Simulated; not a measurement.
TiH2:

```
CELL_PARAMETERS angstrom
-1.57517 1.63513 2.05516
1.62198 -1.64286 2.09596
1.57532 1.64301 -2.06094
ATOMIC_POSITIONS crystal
Ti 0.00000 0.00000 0.00000
H 0.25000 0.75000 0.50000
H 0.75000 0.25000 0.50000
```

The cell isn't the ideal one: cell strained at random at fixed volume.

| Property | Result |
| --- | --- |
| Program | unnamed code |
| Task | relaxation of cell and atoms |
| Functional | RPBE |
| Dispersion | D3(BJ) |
| Potentials or basis | SPMS NC |
| Cutoff | 816 eV (not typed: the program's choice for these potentials) |
| k mesh | 8 × 8 × 9 |
| Occupations | fixed |
| Spin | no spin polarisation |

At the start: volume 7.25 Å³/atom.

Q: Where does the relaxation end?

A: It ends after 10 steps and the volume is 5.76 Å³/atom (-20.6 %); space group I4/mmm (No. 139, to 0.05 Å).

Step by step:
| step | energy change (eV) | largest force (eV/Å) | volume (Å³) |
| --- | --- | --- | --- |
| 1 | 0.0000 | 0.1403 | 21.75 |
| 2 | -0.4585 | 0.0391 | 18.87 |
| 3 | -0.5390 | 0.0406 | 17.01 |
| 4 | -0.5493 | 0.0084 | 17.33 |
| 5 | -0.5506 | 0.0027 | 17.29 |
| 6 | -0.5507 | 0.0014 | 17.29 |
| 7 | -0.5507 | 0.0008 | 17.29 |
| 8 | -0.5447 | 0.0008 | 17.29 |
| 9 | -0.5447 | 0.0010 | 17.27 |
| 10 | -0.5447 | 0.0010 | 17.27 |

Final structure:
```yaml
crystal:
  lattice:
    - [-1.54097, 1.54653, 1.83786]
    - [1.54797, -1.54216, 1.83532]
    - [1.51825, 1.52004, -1.83356]
  atoms:
    - { symbol: Ti, position: [0.00000, 0.00000, 0.00000] }
    - { symbol: H, position: [0.25063, 0.74950, 0.50003] }
    - { symbol: H, position: [0.74937, 0.25050, 0.49997] }
```

Caveat: the potentials were made for another functional, which shifts forces and pressure; the plane-wave basis is chosen anew once the cell has moved, so the energies of steps on either side of that aren't comparable; the pressure holds a Pulay correction of +0.4 GPa for the finite cutoff; pairwise dispersion overbinds metals, which lowers pressure and volume.

Time and hardware: the RPBE+D3(BJ) cell relaxation behind this (3 atoms in its input) needed 36 s of wall time on 2 threads of Arm Neoverse V1, with a peak memory of 0.42 GiB. Launch command: `dft run input.yaml --threads 2 --pin off --max-ram 5120MiB --backend cpu --events-out ev --progress --plain --runs-dir out`. The host was shared, so the time is rough. The program was a development build.
